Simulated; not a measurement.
Runs of the program on TiS2. Symmetry: P-3m1, No. 164, trigonal system. Conventional cell: a = 3.412 Å, b = 3.412 Å, c = 5.695 Å, α = 90.00°, β = 90.00°, γ = 120.00°. Ti (site symmetry -3m) is surrounded by 6 S at 2.43 Å. Around S (site symmetry 3m) lie 3 Ti at 2.43 Å.

```tsv
task	level	k mesh	atoms under strain	points for each segment of the path	mesh quality	gap on the mesh (eV)	pressure (GPa)	largest force (eV/Å)
elastic constants	PBE	7 × 7 × 4	relaxed	-	not flagged	none	1.1	-
elastic constants	LDA	7 × 7 × 4	relaxed	-	not flagged	none	-4.0	-
phonons	PBE	7 × 7 × 4	-	-	not flagged	none	-	-
band structure	PBE0	5 × 5 × 3	-	4	coarse	1.31	(b)	(a)
band structure	PBEsol0	5 × 5 × 3	-	4	coarse	1.24	-3.8	0.64
```

Alike in all rows: potentials or basis built-in PAW; no spin polarisation; cell as given; cutoff (eV) 420; smearing fermi-dirac 0.05 eV.

Task: Estimate the missing entries.

Result: (a) 0.54; (b) -1.1.

Caveats: some runs use coarse meshes; the PAW data sets come from PBE, with cores solved anew for the run's functional, which leaves a small shift of forces and pressure (some runs); elastic constants of metals need much finer meshes, so these are rough (some runs); the k mesh misses the band edges, so the gap on the mesh is wider than the one along the path (some runs); the thresholds are loose for stress (some runs); the cell is more than 3 GPa from zero pressure, which shifts response properties (some runs).

A gap of «none» marks a metal or a gap under the smearing width.

Wall time of the runs: PBE phonon run, 6.1 s; LDA elastic-constant run (3 atoms), 16 s; PBE elastic-constant run (3 atoms), 19 s; PBEsol0 band structure (3 atoms), 1.7 min; PBE0 band structure (3 atoms), 1.7 min. They ran on 2 threads of Intel Xeon 6975P-C (Granite Rapids) or Intel Xeon Platinum 8488C (Sapphire Rapids). The times give a sense of scale, and aren't a controlled comparison. The hosts were shared, so the times are rough. The program was a development build.
